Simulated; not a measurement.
ZnCdSe2:

```xyz
4
Lattice="4.1505 0.0000 0.0000 0.0000 4.1505 0.0000 0.0000 0.0000 5.9620" Properties=species:S:1:pos:R:3 pbc="T T T"
Cd    0.0000    0.0000    0.0000
Se    2.0752    0.0000    1.6331
Se    0.0000    2.0752    4.3289
Zn    2.0752    2.0752    2.9810
```

The cell comes from a database or a generator and needn't be the stable form of this composition.

Base run:

```yaml
Program: an electronic-structure code
Functional: r2SCAN
Potentials_or_basis: built-in PAW
Cutoff: "500 eV (not typed: the program's choice for these potentials)"
k_mesh: 5 × 5 × 4
Occupations: fermi-dirac, width 0.05 eV
Spin: no spin polarisation
```

Its results: band gap on the k mesh 1.30 eV, direct; pressure -0.1 GPa; largest force 0.009 eV/Å.

Q: The run is repeated on the same cell with these changes: functional from r2SCAN to BLYP; cutoff from 500 eV (not typed: the program's choice for these potentials) to 420 eV (not typed: the program's choice for these potentials). What comes out?

A: Band gap on the k mesh 0.72 eV, direct; pressure 4.8 GPa; largest force 0.037 eV/Å.

r2SCAN gives the wider gap, since meta-GGAs in the generalised Kohn-Sham scheme recover part of the derivative discontinuity.

Caveats: the PAW data sets come from PBE, with cores solved anew for the run's functional, which leaves a small shift of forces and pressure.

Wall-clock times with 4 atoms in the input: BLYP band structure, 17 s; r2SCAN band structure, 31 s. They ran on 2 threads of Intel Xeon Platinum 8259CL (Skylake/Cascade Lake). The times give a sense of scale, and aren't a controlled comparison. The hosts were shared, and the program was a development build.
